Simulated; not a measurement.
Debugging a calculation of TiAl2

The input below was meant for crystalline TiAl2, with r2SCAN, plane waves and PAW.

```yaml
crystal:
  lattice:
    - [1.97955, -6.0472, 0.0]
    - [1.97955, 6.0472, 0.0]
    - [0.0, 0.0, 4.0315]
  atoms:
    - { symbol: Ti, position: [0.649, 0.351, 0.0] }
    - { symbol: Ti, position: [0.351, 0.649, 0.0] }
    - { symbol: Al, position: [0.0, 0.0, 0.0] }
    - { symbol: Al, position: [0.824, 0.176, 0.5] }
    - { symbol: Al, position: [0.176, 0.824, 0.5] }
    - { symbol: Al, position: [0.5, 0.5, 0.5] }
basis:
  ecutwfc: 500
kpoints:
  mp_grid: { grid: [10, 10, 10] }
hamiltonian:
  xc: r2scan
scf:
  occupations: { method: gaussian, width: 0.1 }
  max_iter: 2
  convergence: { accept_max_iter: true }
  initial_density: { chi_scale: 0, normalization: atom }
output:
  forces: true
  stress: true
  eigenvalues: true
```

Command:

```bash
dft run input.yaml --threads 1 --pin off --max-ram 2560MiB --backend cpu --events-out ev --progress --plain --runs-dir out
```

The program printed (HF is the Harris–Foulkes energy, dr2 the density residual in eV):

```text
Warning: output.stress: scf.convergence.accept_max_iter lets an SCF close with its threshold on dr2 unmet. What such a close leaves in the stress no threshold then bounds, and a free energy that looks settled does not show it. To mend it, remove scf.convergence.accept_max_iter
Pseudopotential: Ti, paw, valence charge 12, recommended cutoff 500 eV (meta_gga)
Pseudopotential: Al, paw, valence charge 3, recommended cutoff 500 eV (meta_gga)
Crystal: 6 atoms, lattice volume = 96.520 Å³
Basis set: ecut = 500 eV, 2467 PW (Γ), exchange–correlation on 192×192×120 points (64 copies of the dense FFT grid, shifted against one another)
Bands: 24, of which v1, the nominal top of the filled ones, is band 18 counted from 1 (17 counted from 0)
Symmetry: 8 space group operations
Space group: Cmmm (ITA 65), of the structure as read, at distance tolerance 4.6e-5 Å
k-points: 186 of 1000
PAW frozen core: Ti, regenerated for the run's functional (the file was generated under x = pbe(κ = 0.804, μ = 0.2195), c = pbe(β = 0.0667))
PAW frozen core: Al, regenerated for the run's functional (the file was generated under x = pbe(κ = 0.804, μ = 0.2195), c = pbe(β = 0.0667))
Initial density: superposition of atomic densities
SCF iter   1: HF=-7173.266430 eV  Δρ=4.07e-2  dr2=1.70e0  dr2_τ=5.37e-2
SCF iter   2: F=-7172.918549 eV  HF=-7173.216437 eV  Δρ=2.12e-2  dr2=6.76e-1  dr2_τ=1.92e-2
stopped at the declared iteration budget: scf.max_iter = 2 spent with dr2 = 6.8e-1 eV against the standard gate 1.0e-7 eV (scf.convergence.accept_max_iter; the run is reported unconverged — every observable carries the unconverged density's error)
SCF 1 stopped at its iteration budget after 2 iterations (unconverged): F = -7172.918549 eV  dr2 = 6.76e-1
SCF stopped at the declared iteration budget after 2 iterations (unconverged)
the last check of whether an eigenvalue changes by more than its tolerance under the output density was not made (not_closed_by_the_thresholds)
Free energy (F): -7172.918549 eV
E sigma→0 (E₀):  -7172.913004 eV
Entropy (-TS):   -0.011091 eV (-1.848 meV/atom)
Fermi energy:    10.058722 eV
--- Forces (eV/Å), atoms counted from 1 ---
  atom   1  Ti    -0.00000000    -1.02136920     0.00000000
  atom   2  Ti     0.00000000     1.02136920     0.00000000
  atom   3  Al     0.00000000    -0.00000000     0.00000000
  atom   4  Al     0.00000000    -0.10261564     0.00000000
  atom   5  Al    -0.00000000     0.10261564     0.00000000
  atom   6  Al    -0.00000000    -0.00000000     0.00000000
--- Stress (GPa, compression-positive) ---
       -1.828975      -0.000000       0.000000
       -0.000000      -0.521930      -0.000000
        0.000000      -0.000000      -2.994466
  P = ⅓ Tr σ = -1.7818 GPa (-17.818 kbar)
```

Problem. Which fault does the input hold?
A. One k-point for a metal
B. No spin polarisation on a magnet
C. Lattice vectors converted from bohr twice
D. An unconverged density accepted at the iteration limit
E. Plain mixing at a large step in a long cell

Solution. D. The numbers come from a density that isn't self-consistent. The cure is a higher limit and no acceptance.

The change to the input (which also takes the starting density of the reference run):

```diff
 scf:
-  max_iter: 2
-  convergence: { accept_max_iter: true }
-  initial_density: { chi_scale: 0, normalization: atom }
```

With the mended input the run converges and gives a pressure of -1.82 GPa, a largest force of 0.968 eV/Å, no gap.

The mended run took 66 s on 1 thread of Arm Neoverse V1, with other jobs on the host, peak memory 0.9 GiB.